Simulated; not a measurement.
**Al₂O₃ (Cmc2_1), clamped-ion strain scan**

Theory: DFT r2SCAN, scalar-relativistic, plane waves, PAW. The runs took a 500 eV cutoff, a Γ-centred 6×6×6 mesh and Gaussian smearing (0.05 eV). No spin polarisation. Energies are free energies at this smearing, counted from the undisturbed cell; pressure is positive in compression.

Zero of the scan (relaxed at this level; this form isn't the usual structure):

```
CELL_PARAMETERS angstrom
4.83438 -2.75548 0.00000
4.83438 2.75548 0.00000
0.00000 0.00000 4.92964
ATOMIC_POSITIONS crystal
Al 0.99255 0.67128 0.93173
Al 0.32872 0.00745 0.93173
Al 0.67128 0.99255 0.43173
Al 0.00745 0.32872 0.43173
O 0.78090 0.21910 0.48913
O 0.89874 0.65906 0.58758
O 0.34094 0.10126 0.58758
O 0.65906 0.89874 0.08758
O 0.10126 0.34094 0.08758
O 0.21910 0.78090 0.98913
```

The cell is strained by ε times the Voigt pattern (1, 1, 0, 0, 0, 0) (xx, yy, zz, yz, xz, xy; engineering shear) with fractional coordinates fixed.

```tsv
ε	ΔE (meV/atom)	stress summed along the pattern (GPa, tension positive)	pressure (GPa)	gap on the mesh (eV)
-0.1000	472.3	-146.20	55.3	6.06
-0.0750	247.7	-96.18	36.4	5.87
-0.0500	?	-56.38	21.3	?
-0.0250	24.0	-24.84	9.4	5.32
0.0000	0.0	0.00	0.0	4.97
0.0250	21.0	19.39	-7.4	4.59
0.0500	?	34.34	?	4.19
0.0750	166.7	45.68	-17.5	3.77
0.0875	219.9	?	?	3.56
0.1000	278.4	54.08	-20.8	3.34
```

Task: Give the withheld values.

Result: ΔE (meV/atom) at ε = -0.0500: 102.8; gap on the mesh (eV) at ε = -0.0500: 5.62; ΔE (meV/atom) at ε = 0.0500: 78.9; pressure (GPa) at ε = 0.0500: -13.1; stress summed along the pattern (GPa, tension positive) at ε = 0.0875: 50.21; pressure (GPa) at ε = 0.0875: -19.2.

Cost: 10 runs of about 7.9 core-minutes in all, on Arm Neoverse V1 (shared hosts).